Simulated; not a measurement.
Input and command of a calculation (plane waves; scalar-relativistic PAW potentials unless the input names others):

```yaml
crystal:
  lattice:
    - [2.0042694188, -3.4714964655, 0.0]
    - [2.0042694188, -1.1571654885, -6.5443087553]
    - [10.5224144489, 3.1822050933, -1.6360771888]
  atoms:
    - { symbol: Al, position: [0.3330289501, -0.056579447, 0.2290572375] }
    - { symbol: Al, position: [0.6663622834, -0.1399127803, 0.5623905708] }
    - { symbol: Al, position: [0.9996956167, -0.2232461136, 0.8957239042] }
    - { symbol: Ga, position: [0.6668453621, 0.4839701002, 0.0625113405] }
    - { symbol: Ga, position: [0.0001786954, 0.4006367668, 0.3958446739] }
    - { symbol: Ga, position: [0.3335120288, 0.3173034335, 0.7291780072] }
    - { symbol: As, position: [0.1666678676, 0.3906305561, 0.9374669669] }
    - { symbol: As, position: [0.500001201, 0.5572972227, 0.2708003002] }
    - { symbol: As, position: [0.8333345343, 0.4739638894, 0.6041336336] }
    - { symbol: As, position: [0.8334591535, 0.0986757075, 0.1041647884] }
    - { symbol: As, position: [0.1667924868, 0.0153423742, 0.4374981217] }
    - { symbol: As, position: [0.5001258202, -0.0679909592, 0.770831455] }
basis:
  ecutwfc: "50 eV"
kpoints:
  mp_grid: { grid: [7, 4, 3] }
hamiltonian:
  xc: pbesol
scf:
  occupations: { method: gaussian, width: 0.05 }
  max_iter: 60
output:
  forces: true
  eigenvalues: true
  stress: true
```

```bash
dft run input.yaml --threads 2 --pin off --max-ram 5120MiB --backend cpu --events-out ev --progress --plain --runs-dir out
```

Abridged log:
```
Pseudopotentials: kind: paw
Pseudopotential: Al, paw, valence charge 3, recommended cutoff 420 eV (normal)
Pseudopotential: Ga, paw, valence charge 13, recommended cutoff 420 eV (normal)
Pseudopotential: As, paw, valence charge 15, recommended cutoff 420 eV (normal)
Functional definition: PBEsol
Crystal: 12 atoms, lattice volume = 273.205 Å³
Basis set: ecut = 50 eV, 211 PW (Γ), exchange–correlation on 20×36×54 points (8 copies of the dense FFT grid, shifted against one another)
Bands: 83, of which v1, the nominal top of the filled ones, is band 69 counted from 1 (68 counted from 0)
Symmetry: 1 space group operations
Space group: P1 (ITA 1), of the structure as read, at distance tolerance 6.5e-5 Å
k-points: 43 of 84 (time reversal used)
Initial density: superposition of atomic densities (neutral atoms: chi_scale 0, normalization atom), corrected by the library's trained network
Initial wavefunctions: pseudopotential atomic-orbital guess
Functional: x = pbesol(κ = 0.804, μ = 0.12345679), c = pbesol(β = 0.046)
SCF iter   1: F=—  HF=-38621.479286 eV  |F-HF|=—  |Δ(HF+E_count)|=         —  Δρ=1.78e0  dr2=6.48e3  ethr=1.77e-3  ⟨swp⟩=1.0  Hψ=9413  notcnv=0
SCF iter   2: F=—  HF=-33147.400223 eV  |F-HF|=—  |Δ(HF+E_count)|=    5.47e3  Δρ=1.77e-1  dr2=1.45e2  ethr=1.77e-3  ⟨swp⟩=11.8  Hψ=23320  notcnv=0  defer=329
SCF iter   3: F=—  HF=-33073.208883 eV  |F-HF|=—  |Δ(HF+E_count)|=    7.42e1  Δρ=4.57e-2  dr2=1.18e1  ethr=1.77e-3  ⟨swp⟩=7.5  Hψ=10183  notcnv=0  defer=329
SCF iter   4: F=—  HF=-33068.272727 eV  |F-HF|=—  |Δ(HF+E_count)|=    4.94e0  Δρ=1.44e-2  dr2=1.53e0  ethr=1.77e-3  ⟨swp⟩=4.5  Hψ=6837  notcnv=0  defer=328
SCF iter   5: F=—  HF=-33067.729483 eV  |F-HF|=—  |Δ(HF+E_count)|=   5.43e-1  Δρ=4.16e-3  dr2=1.50e-1  ethr=1.11e-3  ⟨swp⟩=3.3  Hψ=4629  notcnv=0  defer=327
SCF iter   6: F=—  HF=-33067.687605 eV  |F-HF|=—  |Δ(HF+E_count)|=   4.19e-2  Δρ=1.31e-3  dr2=1.90e-2  ethr=1.08e-4  ⟨swp⟩=3.4  Hψ=4972  notcnv=0  defer=326
SCF iter   7: F=—  HF=-33067.683599 eV  |F-HF|=—  |Δ(HF+E_count)|=   4.01e-3  Δρ=3.16e-4  dr2=6.81e-4  ethr=1.37e-5  ⟨swp⟩=2.3  Hψ=4786  notcnv=0  defer=326
SCF iter   8: F=—  HF=-33067.683419 eV  |F-HF|=—  |Δ(HF+E_count)|=   1.80e-4  Δρ=6.17e-5  dr2=4.23e-5  ethr=4.94e-7  ⟨swp⟩=2.3  Hψ=5247  notcnv=0  defer=326
SCF iter   9: F=—  HF=-33067.710942 eV  |F-HF|=—  |Δ(HF+E_count)|=   2.75e-2  Δρ=7.70e-5  dr2=2.28e-5  ethr=3.07e-8  ⟨swp⟩=3.0  Hψ=8334  notcnv=0  defer=326
SCF iter  10: F=—  HF=-33067.710937 eV  |F-HF|=—  |Δ(HF+E_count)|=   5.81e-6  Δρ=2.15e-5  dr2=2.74e-6  ethr=1.65e-8  ⟨swp⟩=2.4  Hψ=5207  notcnv=0  defer=326
SCF iter  11: F=-33067.710936 eV  HF=-33067.710936 eV  |F-HF|=4.61e-8  |Δ(HF+E_count)|=   8.89e-7  Δρ=3.78e-6  dr2=7.43e-8  ethr=7.25e-11  ⟨swp⟩=16.0  Hψ=23062  notcnv=0
SCF 1 converged in 11 iterations: F = -33067.710936 eV  dr2 = 7.43e-8
SCF converged after 11 iterations
Free energy (F): -33067.710936 eV
Harris-Foulkes:  -33067.710936 eV  (|F-HF|=4.61e-8)
Internal energy: -33067.705125 eV  (E = F + TS)
E sigma→0 (E₀):  -33067.708030 eV
Entropy (-TS):   -0.005811 eV (-0.484 meV/atom)
Fermi energy:    2.423163 eV
--- Forces (eV/Å), atoms counted from 1 ---
  atom   1  Al    -0.59161482    -0.47624029    -0.27012771
  atom   2  Al    -0.35870786    -0.29014791    -0.33766787
  atom   3  Al     0.54225705     0.68237715    -1.64245000
  atom   4  Ga    15.74588057    -3.36078515    22.58427402
  atom   5  Ga     0.68550651     0.34401651    -0.07480795
  atom   6  Ga    -1.20078578    -0.51471310    -3.00911855
  atom   7  As    -9.64899335    11.01759067    10.69670191
  atom   8  As     1.68923929    -0.73967463    30.62289667
  atom   9  As    -0.56887291    -1.31316837    31.33040183
  atom  10  As    -6.94846023    -6.41976011   -31.89481576
  atom  11  As     0.05922672     0.69104907   -30.97369198
  atom  12  As     0.61447102     0.39003566   -27.08111379
--- Stress (GPa, compression-positive) ---
     -611.221521      -8.815829      -8.158117
       -8.815823    -595.675914      16.674945
       -8.158112      16.674902    -602.907069
  P = ⅓ Tr σ = -603.2682 GPa (-6032.682 kbar)
```

**Question.** Find the fault.

**Answer.** The fault is a cutoff far too low (basis.ecutwfc: 420 → "50 eV", the first being the value of the sound run). Setting it back cures it. The log, from which this was withheld above, says: «Warning: basis.ecutwfc = 50 eV is below the records' recommended 420 eV, and the density's cutoff is lower with it unless basis.ecutrho_ratio is high enough to keep the records' density cutoff: compare with a run at a higher cutoff» The run converged all the same, with an energy at zero smearing 717.9 eV/atom above the reference's, pressure -603.27 GPa, largest force 33.268 eV/Å, no gap on the mesh, so convergence alone doesn't show that an input is right. A reference run from the same start on usual settings converged with pressure 1.96 GPa, largest force 3.003 eV/Å, no gap on the mesh.

Time: 4 s on 2 threads of Intel(R) Xeon(R) 6975P-C (Granite Rapids) (shared host), peak memory 0.42 GiB.